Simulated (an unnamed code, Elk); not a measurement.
Deep levels in CdO

```xyz
2
Lattice="0.0000 2.3610 2.3610 2.3610 0.0000 2.3610 2.3610 2.3610 0.0000" Properties=species:S:1:pos:R:3 pbc="T T T"
Cd    0.0000    0.0000    0.0000
O     2.3610    2.3610    2.3610
```

Atom numbers follow the list: Cd1, O2.

The cell is the one relaxed in the Materials Project (mp-1132), not relaxed further here; entries there can be hypothetical.

The calculation used Elk 11.2.3 with local patches, DFT, PBE, all-electron APW+lo, Dirac cores, scalar-relativistic bands.

Settings: a Γ-centred 11×11×11 k mesh, Fermi–Dirac smearing of 0.0544 eV, R·Kmax = 8 on the mean sphere radius, lmax = 10, no spin polarisation; the unnamed code's LAPW agrees with Elk's plain run of this crystal in finding no gap (where the two part, Elk's levels and gaps are left out).

Levels are Kohn–Sham eigenvalues in eV below the Fermi level. Cores are solved by the Dirac equation on point nuclei, without Breit or QED terms; the bands are scalar-relativistic. These are initial-state values: measured binding energies are usually larger (except deep s levels of the heaviest atoms), while splittings and shifts carry over better.

O2 (sphere radius 1.67 bohr, 7.27 e inside): 1s 504.89

(1) List the core levels of Cd1.

Shifts from these values (positive: deeper below the Fermi level) under changes of the run:

```tsv
change	Cd1 1s (eV)	Cd1 4s (eV)	O2 1s (eV)
volume scaled by 1.02	+0.01	-0.01	-0.02
volume scaled by 0.98	-0.01	+0.01	+0.02
volume scaled by 1.04	+0.02	-0.01	-0.04
```

## Answers

(1) 1s 26504.7, 2s 3929.4, 2p1/2 3657.6, 2p3/2 3465.1, 3s 728.04, 3p1/2 619.14, 3p3/2 584.77, 3d3/2 392.11, 3d5/2 385.13, 4s 100.59.

Wall times with 2 atoms in the input: unnamed code, 27 s, on one thread of Arm Neoverse V1 (where recorded). Some hosts were shared with other jobs. The unnamed code was a development build.
